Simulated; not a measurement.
**Relaxed lattice of Hf3N4 against the functional**

Method: plane-wave DFT with PAW (420 eV, 500 eV for r²SCAN). Each run relaxes cell and atoms to zero pressure from this start:

```xyz
7
Lattice="1.7046 0.9841 8.4116 -1.7046 0.9841 8.4116 0.0000 -1.9683 8.4116" Properties=species:S:1:pos:R:3 pbc="T T T"
Hf    0.0000    0.0000    5.6019
Hf    0.0000    0.0000   19.6329
Hf    0.0000    0.0000    0.0000
N     0.0000    0.0000   15.6931
N     0.0000    0.0000   21.8972
N     0.0000    0.0000    3.3376
N     0.0000    0.0000    9.5416
```

* Γ-centred k-mesh: 12×12×12
* occupation rule: Gaussian smearing, 0.02 eV
* spin treatment: unpolarised

Lengths are those of the conventional cell, space group R-3m.

| functional | a (Å) | c (Å) | volume (Å³/atom) | gap on mesh (eV) |
| --- | --- | --- | --- | --- |
| LDA | 3.360 | 24.689 | 11.50 | 0.95 |
| PBEsol | 3.385 | 24.947 | 11.78 | 0.98 |

What does PBE give?

It gives:

```
functional a (Å) c (Å) volume (Å³/atom) gap on mesh (eV)
       PBE  3.414  25.352             12.18              1.09
```

1 further run of this set didn't finish or converge.

Cost: 3 runs of about 52 core-minutes in all, on Intel Xeon Processor @ 2.50GHz (Skylake/Cascade Lake) (shared hosts).